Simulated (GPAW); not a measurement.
# PtSe2 (Sudovikovite) (P-3m1) in GPAW: notebook

The runs below take PtSe2 (Sudovikovite) through single point, relaxation of cell and atoms, with LDA, BLYP+D3, PBE, BP86+D3.

Everything below comes from runs of GPAW 26.7.0. Logs are shortened: lines on timing, memory, paths and dates and some standing lists are left out, and cuts for length are marked. The log counts tension as positive stress, the text compression.

### Step 1. The crystal as given

Symmetry: P-3m1, No. 164, trigonal system. The conventional cell has a = 3.724 Å, b = 3.724 Å, c = 5.062 Å, α = 90.00°, β = 90.00°, γ = 120.00°. Pt (site symmetry -3m) has 6 Se at 2.49 Å as nearest neighbours. Se (site symmetry 3m) is surrounded by 3 Pt at 2.49 Å.

### Step 2. Single point, LDA

Contents of run.py:

```python
from ase.dft.bandgap import bandgap
from ase.io import read, write
from ase.units import GPa
from gpaw import GPAW, PW

atoms = read('PtSe2.xyz')

calc = GPAW(mode=PW(400),
            xc='LDA',
            kpts={'size': (7, 7, 4), 'gamma': True},
            occupations={'name': 'fermi-dirac', 'width': 0.05},
            nbands=26,
            maxiter=120,
            txt='gpaw.txt')
atoms.calc = calc
energy = atoms.get_potential_energy()
forces = atoms.get_forces()
stress = atoms.get_stress()
calc.write('gs.gpw')
write('result.traj', atoms)
print(f'Energy: {energy:.6f} eV')
print('Forces (eV/A):')
print(forces.round(4))
print('Stress (GPa):', (stress / GPa).round(3))
print('Fermi level:', round(calc.get_fermi_level(), 4), 'eV')
print(f'Gap: {bandgap(calc)[0]:.4f} eV, direct: {bandgap(calc, direct=True)[0]:.4f} eV')
```

Contents of PtSe2.xyz:

```xyz
3
Lattice="3.7240000000 0.0000000000 0.0000000000 -1.8620000000 3.2250786037 0.0000000000 0.0000000000 0.0000000000 5.0620000000" Properties=species:S:1:pos:R:3 pbc="T T T"
Pt     0.0000000000      0.0000000000      0.0000000000
Se     1.8620000002      1.0750262011      3.7965000000
Se    -0.0000000002      2.1500524026      1.2655000000
```

Potentials or basis: the program's PAW data sets (release 1.2.1) made for this functional, pw.

On the command line:

```bash
> OMP_NUM_THREADS=1 python run.py
```

gpaw.txt:

```text
__  _  _
 | _ |_)|_||  |
 |__||  | ||/\| - 26.7.0

Input parameters:
  mode=PW(ecut=400.0),
  kpts=MonkhorstPack(size=(7, 7, 4), gamma=True),
  maxiter=120,
  nbands=26,
  occupations=Occupations(name='fermi-dirac', width=0.05),
  xc=XC(name='LDA')

Diagonalizing LCAO Hamiltonian
Converting LCAO to pw mode

            Se

        Se

       Pt

Atoms  # Å, Bohr magnetons
|   | symbol |         x |        y |        z |    initial magnetic moments |
|---|--------|-----------|----------|----------|-----------------------------|
| 0 |     Pt |  0.000000 | 0.000000 | 0.000000 | ( 0.0000,  0.0000,  0.0000) |
| 1 |     Se |  1.862000 | 1.075026 | 3.796500 | ( 0.0000,  0.0000,  0.0000) |
| 2 |     Se | -0.000000 | 2.150052 | 1.265500 | ( 0.0000,  0.0000,  0.0000) |

Unit cell  # Å
| periodic |         x |        y |        z |  lengths |     angles |
|----------|-----------|----------|----------|----------|------------|
|      yes |  3.724000 | 0.000000 | 0.000000 | 3.724000 |  90.000000 |
|      yes | -1.862000 | 3.225079 | 0.000000 | 3.724000 |  90.000000 |
|      yes |  0.000000 | 0.000000 | 5.062000 | 5.062000 | 120.000000 |

Number of symmetries: 12
Symmetry operations  # r_c * U_cc + t_c -> r_c
|    | kind |            matrix            |
|----|------|------------------------------|
|  0 |  σ   |  1, 1, 0,  0,-1, 0,  0, 0, 1 |
|  1 |  S6  |  1, 1, 0, -1, 0, 0,  0, 0,-1 |
|  2 |  E   |  1, 0, 0,  0, 1, 0,  0, 0, 1 |
|  3 |  C2  |  1, 0, 0, -1,-1, 0,  0, 0,-1 |
|  4 |  C2  |  0, 1, 0,  1, 0, 0,  0, 0,-1 |
|  5 |  C3  |  0, 1, 0, -1,-1, 0,  0, 0, 1 |
|  6 |  S6  |  0,-1, 0,  1, 1, 0,  0, 0,-1 |
|  7 |  σ   |  0,-1, 0, -1, 0, 0,  0, 0, 1 |
|  8 |  σ   | -1, 0, 0,  1, 1, 0,  0, 0, 1 |
|  9 |  i   | -1, 0, 0,  0,-1, 0,  0, 0,-1 |
| 10 |  C3  | -1,-1, 0,  1, 0, 0,  0, 0, 1 |
| 11 |  C2  | -1,-1, 0,  0, 1, 0,  0, 0,-1 |

BZ-sampling:
  Number of BZ points: 196
  Number of IBZ points: 28

  Monkhorst-Pack size: [7, 7, 4]
  Monkhorst-Pack shift: [0.0, 0.0, 0.125]

K-points  # in reciprocal-cell coordinates
|     |                                coordinates |     weight |
|-----|--------------------------------------------|------------|
|   0 | (  0.00000000,   0.00000000,   0.00000000) | 0.00510204 |
|   1 | (  0.00000000,   0.00000000,   0.25000000) | 0.01020408 |
|   2 | (  0.00000000,   0.00000000,   0.50000000) | 0.00510204 |
|   3 | (  0.14285714,   0.00000000,  -0.25000000) | 0.03061224 |
|   4 | (  0.14285714,   0.00000000,   0.00000000) | 0.03061224 |
|   5 | (  0.14285714,   0.00000000,   0.25000000) | 0.03061224 |
|   6 | (  0.14285714,   0.00000000,   0.50000000) | 0.03061224 |
|   7 | (  0.28571429,  -0.14285714,   0.00000000) | 0.03061224 |
|   8 | (  0.28571429,  -0.14285714,   0.25000000) | 0.06122449 |
|   9 | (  0.28571429,  -0.14285714,   0.50000000) | 0.03061224 |
| ... |                                            |            |
|  27 | (  0.42857143,   0.42857143,   0.50000000) | 0.03061224 |

Plane wave coefficients: 1121
Cutoff: 400.0 eV

Spin-components: 1 (collinear spins)
Bands:           26
Projectors:      16
Spin-degeneracy: 2
Datatype:        complex128

Parallelization:
  kpt:    1
  domain: 1
  band:   1

Density:
  Valence electrons: 28.0
  Components: 1
  Grid points: [18 18 24]
  Charge: 0.0  # |e|

Potential:
  Grid points: [18 18 24]

species:
  Pt:
    name:    Platinum
    Z:       78.0
    valence: 16
    core:    62
    charge:  0.0  # [|e|]
    compensation charges:
      type: gauss
      rc: 0.41  # [Å]
      lmax: 2
    cutoffs:
      filter: 2.26  # [Å]
      core: 2.26  # [Å]
    projectors
    | kind |    occ | energy [eV] | rcut [Å] |
    |------|--------|-------------|----------|
    |   6s |  1.000 |      -5.930 |    1.307 |
    |   5p |  6.000 |     -56.318 |    1.371 |
    |   6p |  0.000 |      -0.962 |    1.371 |
    |   5d |  9.000 |      -6.387 |    1.307 |
    |    s |        |      21.281 |    1.307 |
    |    d |        |      20.825 |    1.307 |

    Using partial waves for Pt as LCAO basis

  Se:
    name:    Selenium
    Z:       34.0
    valence: 6
    core:    28
    charge:  0.0  # [|e|]
    compensation charges:
      type: gauss
      rc: 0.27  # [Å]
      lmax: 2
    cutoffs:
      filter: 1.77  # [Å]
      core: 2.67  # [Å]
    projectors
    | kind |    occ | energy [eV] | rcut [Å] |
    |------|--------|-------------|----------|
    |   4s |  2.000 |     -17.472 |    0.847 |
    |   4p |  4.000 |      -6.656 |    1.005 |
    |    s |        |       9.739 |    0.847 |
    |    p |        |      20.555 |    1.005 |
    |    d |        |       0.000 |    0.847 |

    Using partial waves for Se as LCAO basis

Reference energy: -632131.096150  # eV

eigensolver:
  PPCG
  Converge bands: occupied
  niter=2

density mixing:
  MSR1-Mixer
  Pratt-step length: 0.05
  Maximum mixing coefficient: 0.75
  Old densities: 10
  SVD Regularization: 0.005
  Good broyden scale: 1.0
  Trust region scale: 1.0
  Backstep threshold: 4.0
  History deletion threshold: 6.0
  Fourier metric: weight=20.0, sigma=0.015

occupation numbers:
  Fermi-Dirac:
    width: 0.0500  # eV

poisson solver:
  ecut: 3200.0  # eV

xc functional:
  name: None

convergence criteria:
- Maximum [total energy] change in last 3 cyles: 0.0005 eV / valence electron
- Maximum integral of absolute [dens]ity change: 0.0001 electrons / valence electron
- Maximum integral of absolute [eigenst]ate change: 4e-08 eV^2 / valence electron
maximum number of iterations: 120

SCF iterations
|iter     | |      energy | eigst |  dens |
|---------|-|-------------|-------|-------|
|iter:   1| |  -18.389618 | +0.08 |       |
|iter:   2| |  -18.046703 | -2.10 | -1.13 |
|iter:   3| |  -17.457096 | -1.90 | -1.20 |
|iter:   4| |  -17.408703 | -3.44 | -1.60 |
|iter:   5| |  -17.387725 | -3.63 | -1.88 |
|iter:   6| |  -17.386985 | -4.81 | -2.64 |
|iter:   7| |  -17.386942c| -5.49 | -3.17 |
|iter:   8| |  -17.386945c| -6.84 | -3.93 |
|iter:   9| |  -17.386946c| -8.05c| -4.62c|

Converged in 9 steps
Energy contributions relative to reference atoms: (reference = -632131.096150)

Energy contributions:
  Kinetic:           7.461320
  Coulomb:          -8.559280
  Zero:             -0.655518
  External:          0.000000
  Xc:              -15.630105
  Entropy:          -0.006725
  Spinorbit:         0.000000
  ----------------------------
  Free energy:     -17.390309
  Extrapolated:    -17.386946

dipole moment: (-6.436527, -11.148392, -17.498228)  # |e|*Ang

Fermi level: 7.936
Eigenvalues  # (at kpt = [0.000, 0.000, 0.000])
| band index |      eig [eV] | occ [0-2] |
|------------|---------------|-----------|
|          0 |       -45.838 |     2.000 |
|        ... |               |           |
|          5 |         0.858 |     2.000 |
|          6 |         1.571 |     2.000 |
|          7 |         1.571 |     2.000 |
|          8 |         4.034 |     2.000 |
|          9 |         4.035 |     2.000 |
|         10 |         5.484 |     2.000 |
[... 8 lines left out ...]
|         19 |        15.332 |     0.000 |
|         20 |        19.806 |     0.000 |
|        ... |               |           |
|         25 |        20.585 |     0.000 |

No gap
No difference between direct/indirect transitions

Forces  # eV/Ang
|        x |        y |        z |
|----------|----------|----------|
| -0.00000 |  0.00000 |  0.00000 |  # Pt   0
| -0.00000 |  0.00000 | -0.18390 |  # Se   1
|  0.00000 | -0.00000 |  0.18390 |  # Se   2

Stress tensor  # eV/Ang^3
|         x |         y |        z |
|-----------|-----------|----------|
|  0.007192 | -0.000000 | 0.000000 |
| -0.000000 |  0.007192 | 0.000000 |
|  0.000000 |  0.000000 | 0.013750 |

# Writing to gs.gpw (mode='')
```

Run time: 14 s. Hardware: 1 thread of Arm Neoverse V2, shared host; peak memory 0.15 GiB.

These settings aren't checked as converged: the numbers below hold their error.

Results:

```yaml
Free_energy: -17.3903 eV
Pressure: -1.5 GPa
Largest_force: 0.184 eV/Å
Band_gap_on_the_k_mesh: none (metal or under the smearing width)
```

Caveat: the cutoff is short for stress and forces, so pressures can be off by a GPa or more.

### Step 3. Relaxation of cell and atoms, BLYP+D3, target pressure 10 GPa, at which the enthalpy is minimised

Contents of run.py:

```python
from ase.calculators.mixing import SumCalculator
from ase.filters import FrechetCellFilter
from ase.io import write
from ase.optimize import BFGS
from ase.spacegroup import crystal
from ase.units import GPa
from dftd3.ase import DFTD3
from gpaw import GPAW, PW, setup_paths

setup_paths.insert(0, '.')

# Pt 1a
# Se 2d
atoms = crystal(['Pt', 'Se'],
                basis=[[0.0, 0.0, 0.0],
                       [0.6666666667, 0.3333333333, 0.75]],
                spacegroup=164, setting=1,  # P-3m1
                cellpar=[3.724, 3.724, 5.062, 90.0, 90.0, 120.0],
                primitive_cell=True)

calc = GPAW(mode=PW(600),
            xc='BLYP',
            kpts={'size': (6, 6, 4), 'gamma': True},
            occupations={'name': 'fermi-dirac', 'width': 0.05},
            nbands=26,
            convergence={'density': 1e-05, 'energy': 1e-05},
            eigensolver='davidson',
            maxiter=150,
            txt='gpaw.txt')
atoms.calc = SumCalculator([calc, DFTD3(method='blyp', damping='d3zero')])
opt = BFGS(FrechetCellFilter(atoms, scalar_pressure=10 * GPa), trajectory='relax.traj', logfile='-')
done = opt.run(fmax=0.05, steps=40)
calc.write('gs.gpw')
write('result.traj', atoms)
print('Converged:', done)
print('Cell:', atoms.cell.cellpar().round(4))
print('Volume:', round(atoms.get_volume(), 4))
print(atoms.get_scaled_positions().round(5))
```

Potentials or basis: PAW data sets generated in the run's folder for this functional, pw.

On the command line:

```bash
> gpaw-setup -f BLYP Pt Se
> OMP_NUM_THREADS=1 python run.py
```

It took 75 s on 1 thread of Intel Xeon 6975P-C (Granite Rapids), shared host; peak memory 0.27 GiB.

Results (log left out):

* Free energy: -14.4059 eV
* Relaxed volume: 18.54 Å³/atom
* Relaxed cell: a = 3.768 Å, b = 3.768 Å, c = 4.524 Å, α = 90.00°, β = 90.00°, γ = 120.00°
* Space group after relaxing (to 0.05 Å): P-3m1 (No. 164)
* Energy change on relaxing (the enthalpy is what falls): -19.7 meV/atom
* Ionic steps: 7
* Pressure after relaxing: 9.7 GPa
* Largest force after relaxing: 0.014 eV/Å
* Band gap on the k mesh: none (metal or under the smearing width)
* Dispersion energy per atom: -0.864 eV

Forces on the atoms (eV/Å):
```
Pt   0.000  0.000  0.000
Se   0.000  0.000 -0.014
Se   0.000  0.000  0.014
```

Stress tensor (GPa, compression positive):
```
9.82 0.00 0.00
0.00 9.82 0.00
0.00 0.00 9.57
```

Step by step:
```csv
step,energy change (eV),largest force (eV/Å),pressure (GPa),volume (Å³)
1,0.0000,1.1784,8.61,60.80
2,-0.0336,1.0105,7.74,60.64
3,-0.0909,0.5258,4.26,58.11
4,-0.0826,0.4433,5.49,57.59
5,0.0203,0.0801,12.31,55.01
6,0.0061,0.0366,12.03,55.14
7,-0.0591,0.0136,9.74,55.63
```

Final structure:
```cif
data_structure
_symmetry_space_group_name_H-M 'P 1'
_symmetry_Int_Tables_number 1
_cell_length_a 3.7683
_cell_length_b 3.7683
_cell_length_c 4.5237
_cell_angle_alpha 90.000
_cell_angle_beta 90.000
_cell_angle_gamma 120.000
_cell_volume 55.63
loop_
_atom_site_label
_atom_site_type_symbol
_atom_site_fract_x
_atom_site_fract_y
_atom_site_fract_z
_atom_site_occupancy
Pt1 Pt 0.00000 0.00000 0.00000 1
Se1 Se 0.66667 0.33333 0.71904 1
Se2 Se 0.33333 0.66667 0.28096 1
```

Levels at points of the mesh, in eV from the Fermi level:
| k point | band 11 | band 12 | band 13 | band 14 | band 15 | band 16 | band 17 | band 18 |
| --- | --- | --- | --- | --- | --- | --- | --- | --- |
| (0.00, 0.00, 0.00) | -2.43 | -1.01 | -1.01 | 0.64 | 0.64 | 0.88 | 3.50 | 4.38 |
| (0.00, 0.00, 0.50) | -2.87 | -2.14 | -2.14 | -1.76 | 2.50 | 2.50 | 5.44 | 6.60 |
| (0.50, 0.50, 0.00) | -3.31 | -3.26 | -3.18 | -2.96 | 0.43 | 2.83 | 5.58 | 6.76 |
| (0.50, 0.50, 0.50) | -3.31 | -3.04 | -2.37 | -0.94 | 0.24 | 1.55 | 5.38 | 5.61 |

Caveat: the real-space grid changes only in steps as the cell moves; pairwise dispersion overbinds metals, which lowers pressure and volume.

### Step 4. Single point, PBE

Contents of run.py:

```python
from ase.dft.bandgap import bandgap
from ase.io import write
from ase.spacegroup import crystal
from ase.units import GPa
from gpaw import GPAW, PW

# Pt 1a
# Se 2d
atoms = crystal(['Pt', 'Se'],
                basis=[[0.0, 0.0, 0.0],
                       [0.6666666667, 0.3333333333, 0.75]],
                spacegroup=164, setting=1,  # P-3m1
                cellpar=[3.724, 3.724, 5.062, 90.0, 90.0, 120.0],
                primitive_cell=True)

calc = GPAW(mode=PW(250),
            xc='PBE',
            kpts={'size': (6, 6, 4), 'gamma': True},
            occupations={'name': 'fermi-dirac', 'width': 0.05},
            nbands=26,
            convergence={'density': 1e-05, 'energy': 1e-05},
            maxiter=75,
            txt='gpaw.txt')
atoms.calc = calc
energy = atoms.get_potential_energy()
forces = atoms.get_forces()
stress = atoms.get_stress()
calc.write('gs.gpw')
write('result.traj', atoms)
print(f'Energy: {energy:.6f} eV')
print('Forces (eV/A):')
print(forces.round(4))
print('Stress (GPa):', (stress / GPa).round(3))
print('Fermi level:', round(calc.get_fermi_level(), 4), 'eV')
print(f'Gap: {bandgap(calc)[0]:.4f} eV, direct: {bandgap(calc, direct=True)[0]:.4f} eV')
```

Potentials or basis: GPAW PAW data sets (gpaw-data 1.2.1), pw.

On the command line:

```bash
> OMP_NUM_THREADS=1 python run.py
```

Run time: 4.8 s. Hardware: 1 thread of Intel Xeon 6975P-C (Granite Rapids), shared host; peak memory 0.13 GiB.

The run converged, but some of its settings lie outside the range that counts as converged, so its numbers aren't taken as properties of the crystal.

Results:

```
Free energy            : -13.7232 eV
Pressure               : 3.5 GPa
Largest force          : 0.611 eV/Å
Band gap on the k mesh : none (metal or under the smearing width)
```

Caveat: the cutoff is short for stress and forces, so pressures can be off by a GPa or more.

### Step 5. Relaxation of cell and atoms, BP86+D3, target pressure 2 GPa, at which the enthalpy is minimised

Contents of run.py:

```python
from ase.calculators.mixing import SumCalculator
from ase.filters import FrechetCellFilter
from ase.io import read, write
from ase.optimize import LBFGS
from ase.units import GPa
from dftd3.ase import DFTD3
from gpaw import GPAW, PW, setup_paths

setup_paths.insert(0, '.')

atoms = read('PtSe2.cif')

calc = GPAW(mode=PW(600),
            xc='GGA_X_B88+GGA_C_P86',
            kpts={'size': (6, 6, 4), 'gamma': True},
            occupations={'name': 'fermi-dirac', 'width': 0.05},
            nbands=26,
            convergence={'density': 1e-05, 'energy': 1e-05},
            maxiter=150,
            txt='gpaw.txt')
atoms.calc = SumCalculator([calc, DFTD3(method='bp', damping='d3zero')])
opt = LBFGS(FrechetCellFilter(atoms, scalar_pressure=2 * GPa), trajectory='relax.traj', logfile='-')
done = opt.run(fmax=0.01, steps=60)
calc.write('gs.gpw')
write('result.traj', atoms)
print('Converged:', done)
print('Cell:', atoms.cell.cellpar().round(4))
print('Volume:', round(atoms.get_volume(), 4))
print(atoms.get_scaled_positions().round(5))
```

Contents of PtSe2.cif:

```cif
data_PtSe2
_cell_length_a 3.72400000
_cell_length_b 3.72400000
_cell_length_c 5.06200000
_cell_angle_alpha 90.00000000
_cell_angle_beta 90.00000000
_cell_angle_gamma 120.00000000
_space_group_name_H-M_alt 'P-3m1'
_space_group_name_Hall '-P 3 2"'
_space_group_IT_number 164
loop_
_space_group_symop_operation_xyz
'x,y,z'
'-x,-y,-z'
'-y,x-y,z'
'y,-x+y,-z'
'-x+y,-x,z'
'x-y,x,-z'
'y,x,-z'
'-y,-x,z'
'x-y,-y,-z'
'-x+y,y,z'
'-x,-x+y,-z'
'x,x-y,z'
loop_
_atom_site_label
_atom_site_type_symbol
_atom_site_symmetry_multiplicity
_atom_site_Wyckoff_symbol
_atom_site_fract_x
_atom_site_fract_y
_atom_site_fract_z
_atom_site_occupancy
Pt1 Pt 1 a 0.0000000000 0.0000000000 0.0000000000 1
Se1 Se 2 d 0.6666666667 0.3333333333 0.7500000000 1
```

Potentials or basis: PAW data sets generated in the run's folder for this functional, pw.

On the command line:

```bash
> gpaw-setup -f GGA_X_B88+GGA_C_P86 Pt Se
> OMP_NUM_THREADS=1 python run.py
```

It took 2.3 min on 1 thread of Intel Xeon 6975P-C (Granite Rapids), shared host; peak memory 0.31 GiB.

The run converged. Its results:

- Free energy: -16.3953 eV
- Relaxed volume: 18.72 Å³/atom
- Relaxed cell: a = 3.777 Å, b = 3.777 Å, c = 4.547 Å, α = 90.00°, β = 90.00°, γ = 120.00°
- Space group after relaxing (to 0.05 Å): P-3m1 (No. 164)
- Energy change on relaxing (the enthalpy is what falls): -60.1 meV/atom
- Ionic steps: 11
- Pressure after relaxing: 2.0 GPa
- Band gap on the k mesh: none (metal or under the smearing width)
- Dispersion energy per atom: -0.825 eV

Step by step:
| step | energy change (eV) | largest force (eV/Å) | pressure (GPa) | volume (Å³) |
| --- | --- | --- | --- | --- |
| 1 | 0.0000 | 0.8457 | 2.78 | 60.80 |
| 2 | -0.0232 | 0.6962 | 1.69 | 60.88 |
| 3 | -0.0938 | 0.0038 | -2.65 | 60.77 |
| 4 | -0.1110 | 0.2113 | -3.22 | 60.19 |
| 5 | -0.1326 | 0.6199 | -2.04 | 57.89 |
| 6 | -0.1457 | 0.5191 | -0.03 | 56.93 |
| 7 | -0.1559 | 0.0494 | 3.55 | 55.91 |
| 8 | -0.1585 | 0.0797 | 3.50 | 55.83 |
| 9 | -0.1754 | 0.0968 | 2.45 | 55.90 |
| 10 | -0.1797 | 0.0268 | 2.03 | 56.12 |
| 11 | -0.1804 | 0.0012 | 2.00 | 56.17 |

Final structure:
```
CELL_PARAMETERS angstrom
3.77682 0.00000 0.00000
-1.88841 3.27082 0.00000
0.00000 0.00000 4.54674
ATOMIC_POSITIONS crystal
Pt 0.00000 0.00000 0.00000
Se 0.66667 0.33333 0.72254
Se 0.33333 0.66667 0.27746
```

Levels at points of the mesh, in eV from the Fermi level:
```
           k point  band 10  band 11  band 12  band 13  band 14  band 15  band 16  band 17  band 18  band 19
(0.00, 0.00, 0.00)    -3.76    -2.39    -1.01    -1.01     0.73     0.73     0.95     3.27     4.31     7.33
(0.00, 0.00, 0.50)    -3.86    -2.87    -2.06    -2.06    -1.72     2.50     2.50     5.27     6.48     6.48
(0.50, 0.50, 0.00)    -4.06    -3.32    -3.29    -3.26    -2.95     0.45     2.82     5.41     6.59     7.19
(0.50, 0.50, 0.50)    -3.36    -3.30    -3.04    -2.46    -0.95     0.32     1.53     5.21     5.55     8.56
```

Caveat: the real-space grid changes only in steps as the cell moves; pairwise dispersion overbinds metals, which lowers pressure and volume.

### Step 6. The reference run

An earlier run on the cell as given: functional PBEsol; potentials or basis PAW data sets generated in the run's folder for this functional; cutoff 600 eV; basis pw; k mesh 8 × 8 × 5; occupations fermi-dirac, width 0.05 eV; no spin polarisation.

- Pressure: 2.2 GPa
- Largest force: 0.366 eV/Å
- Band gap on the k mesh: none (metal or under the smearing width)

### Step 7. Summary

| task | level | cell | k mesh | eigensolver | optimizer | fmax | max steps | target pressure | gap on the mesh (eV) | pressure (GPa) | largest force (eV/Å) |
| --- | --- | --- | --- | --- | --- | --- | --- | --- | --- | --- | --- |
| relaxation of cell and atoms | BLYP+D3 | relaxed to 10 GPa | 6 × 6 × 4 | davidson | BFGS | 0.05 eV/Å | 40 | 10 GPa | none | 9.7 | 0.01 |
| relaxation of cell and atoms | BP86+D3 | relaxed to 2 GPa | 6 × 6 × 4 | - | LBFGS | 0.01 eV/Å | 60 | 2 GPa | none | 2.0 | - |
| single point | PBEsol | as given | 8 × 8 × 5 | - | - | - | - | - | none | 2.2 | 0.37 |

Alike in all rows: potentials or basis PAW data sets generated in the run's folder for this functional, pw; no spin polarisation; cutoff (eV) 600; smearing fermi-dirac 0.05 eV.

Caveats: the real-space grid changes only in steps as the cell moves (some runs); pairwise dispersion overbinds metals, which lowers pressure and volume (some runs).

Total energies depend on the potentials used, so only differences within one code and one set of settings carry meaning.
